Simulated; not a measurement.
Crystal: LuNi2B2C.

```
Lu Ni C B
1.0
    -1.73301    1.73301    5.27319
     1.73301   -1.73301    5.27319
     1.73301    1.73301   -5.27319
Lu Ni C B
1 2 1 2
Direct
  0.00000 0.00000 0.00000
  0.25000 0.75000 0.50000
  0.75000 0.25000 0.50000
  0.50000 0.50000 0.00000
  0.64098 0.64098 0.00000
  0.35902 0.35902 0.00000
```

The cell is a database's computed one.

| Property | Result |
| --- | --- |
| Program | unnamed code |
| Task | single point |
| Functional | PBEsol |
| Potentials or basis | built-in PAW |
| Cutoff | 420 eV (not typed: the program's choice for these potentials) |
| k mesh | 11 × 11 × 11 |
| Occupations | fermi-dirac, width 0.05 eV |
| Spin | collinear spin, ferromagnetic start |
| Starting moments | [0.0, 1.0, 1.0, 0.0, 0.0, 0.0] μB |

On this cell: pressure -5.4 GPa; largest force 0.303 eV/Å; net moment 0.00 μB per cell; band gap on the k mesh none (metal or under the smearing width).

The same run follows on a disturbed copy (atoms moved at random, drawn with an rms of 0.05 Å):

```
CELL_PARAMETERS angstrom
-1.73301 1.73301 5.27319
1.73301 -1.73301 5.27319
1.73301 1.73301 -5.27319
ATOMIC_POSITIONS crystal
Lu 0.98606 0.99729 0.97888
Ni 0.26110 0.75706 0.51596
Ni 0.73971 0.25079 0.49452
C 0.51174 0.50462 0.01880
B 0.64767 0.65572 0.02041
B 0.35559 0.36933 0.00536
```

Q: What does the disturbed cell give?

A: The energy (extrapolated to zero smearing) moves by +13.0 meV/atom; pressure -4.8 GPa; largest force 1.111 eV/Å; net moment 0.00 μB per cell; band gap on the k mesh none (metal or under the smearing width).

Forces on the atoms (eV/Å):
```
Lu   0.311  0.669 -0.102
Ni  -0.014 -0.616 -0.075
Ni   0.295  0.592  0.209
C   -0.193 -0.615  0.904
B   -0.301 -0.048 -0.109
B   -0.098  0.019 -0.827
```

Stress tensor (GPa, compression positive):
```
-5.10  0.47  0.35
 0.47 -6.22 -0.53
 0.35 -0.53 -3.08
```

Caveats: spin-orbit coupling is left out, which moves the levels of the heavy elements; the PAW data sets come from PBE, with cores solved anew for the run's functional, which leaves a small shift of forces and pressure; the starting moments weren't kept.

Timing: one of the runs behind this, the PBEsol single point (6 atoms in its input), took 65 s of wall time on one thread of Intel Xeon at 2.3 GHz, with a peak memory of 0.81 GiB. Launch command: `dft run input.yaml --threads 1 --pin off --max-ram 3584MiB --backend cpu --events-out ev --progress --plain --runs-dir out`. The host was shared, so the time is rough. The program was a development build.
